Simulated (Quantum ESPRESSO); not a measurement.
Wanted: the native input for a Quantum ESPRESSO 7.5 run.

| Quantity | Value |
| --- | --- |
| Task | single point |
| Functional | PBEsol |
| Potentials or basis | GBRV 1.5 PBEsol |
| Cutoff | 612 eV |
| Density cutoff | 4898 eV |
| k mesh | 8 × 8 × 8 |
| Occupations | fermi-dirac, width 0.05 eV |
| Spin | no spin polarisation |
| Mixing beta | 0.5 |
| Most SCF iterations | 120 |
| SCF threshold | 4e-10 Ry |

Crystal: YS.

```
Y S
1.0
     0.00000    2.74365    2.74365
     2.74365    0.00000    2.74365
     2.74365    2.74365    0.00000
Y S
1 1
Direct
  0.49795 0.50090 0.49032
  0.99014 0.01013 0.00429
```

The cell isn't the ideal one: atoms moved at random, drawn with an rms of 0.05 Å.

These files were run (other wordings do the same):

pw.in

```
&CONTROL
  calculation = 'scf'
  prefix = 'pwscf'
  outdir = './tmp'
  pseudo_dir = './pseudo'
  tprnfor = .true.
  tstress = .true.
  disk_io = 'nowf'
/
&SYSTEM
  ibrav = 0
  nat = 2
  ntyp = 2
  ecutwfc = 45
  ecutrho = 360
  nbnd = 15
  occupations = 'smearing'
  smearing = 'fd'
  degauss = 0.00367493
/
&ELECTRONS
  conv_thr = 4d-10
  electron_maxstep = 120
  mixing_beta = 0.5
/
ATOMIC_SPECIES
Y     88.9058 y_pbesol_v1.4.uspp.F.UPF
S     32.0600 s_pbesol_v1.4.uspp.F.UPF
CELL_PARAMETERS angstrom
   0.0000000000    2.7436500000    2.7436500000
   2.7436500000    0.0000000000    2.7436500000
   2.7436500000    2.7436500000    0.0000000000
ATOMIC_POSITIONS crystal
Y      0.4979450000    0.5009030000    0.4903170000
S     -0.0098570000    0.0101250000    0.0042890000
K_POINTS automatic
8 8 8 0 0 0
```

Potentials or basis: GBRV 1.5 PBEsol.

Command:

```console
$ OMP_NUM_THREADS=1 mpirun -n 2 pw.x -nk 2 -in pw.in > pw.out
```

Results of the run:

```yaml
Pressure: -1.3 GPa
Largest_force: 0.486 eV/Å
Band_gap_on_the_k_mesh: none (metal or under the smearing width)
```

Run time: 39 s on 2 MPI ranks on Arm Neoverse V2, on a shared host, peak memory 0.28 GiB a rank.
